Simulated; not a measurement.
## E(q) of FePt3 (Pm-3m)

```
CELL_PARAMETERS angstrom
3.86400 0.00000 0.00000
0.00000 3.86400 0.00000
0.00000 0.00000 3.86400
ATOMIC_POSITIONS crystal
Fe 0.00000 0.00000 0.00000
Pt 0.00000 0.50000 0.50000
Pt 0.50000 0.00000 0.50000
Pt 0.50000 0.50000 0.00000
```

Geometry: a structure as deposited in COD; nothing is relaxed.

Settings: PBE, 8×8×8 k mesh, Fermi–Dirac smearing of 0.05 eV. PAW means the program on its default frozen-core files. Site moments are integrated in spheres about the atoms. Start moments (μB): Fe1 3.2, Pt2 0.3, Pt3 0.3, Pt4 0.3.

Flat spirals without spin–orbit coupling: moments start in the xy plane and turn about z by q·R from cell to cell, and their directions inside a cell are free. q runs from Γ to R = (0.500, 0.500, 0.500) in reciprocal cell vectors. Energies count from each method's run at q = 0. Each q is a vector of the k mesh, and the mesh is shifted by q/2 where needed, so that both spin components are sampled on the same points as at q = 0. In the program a GGA is taken by the program's default for non-collinear spins.

| fraction of Γ–R | q (1/Å) | ΔF PAW (meV/cell) | largest moment, PAW (μB) |
| --- | --- | --- | --- |
| 0.000 | 0.000 | 0.0 | 3.24 |
| 0.250 | 0.352 | -9.9 | 3.26 |
| 0.500 | 0.704 | -61.6 | 3.27 |
| 0.750 | 1.056 | -17.2 | 3.31 |
| 1.000 | 1.408 | ? | ? |

Q: What belongs in the row "1.000", column "largest moment, PAW (μB)"?

A: 3.34.

Q: What belongs in the row "1.000", column "ΔF PAW (meV/cell)"?

A: +8.2.

The lowest point lies at 0.500 of the way, 61.6 meV/cell under q = 0, so a modulated state wins along this line.

The runs typed with the search for lower states off end where their start leads. Spin–orbit coupling is left out although heavy atoms are present. The magnetic state is the one that this cell and start allow. It needn't be the compound's measured order, which may need a larger cell or be absent.

Time and hardware: 5 timed runs behind this (inputs of 4 atoms) needed 78 s to 2.7 min of wall time each (median 2.5 min), on 2 threads of Arm Neoverse N1. Launch command: `dft run input.yaml --threads 2 --pin off --max-ram 6144MiB --backend cpu --events-out ev --progress --plain --runs-dir out`. The hosts were shared, so the times are rough. The program was a development build.
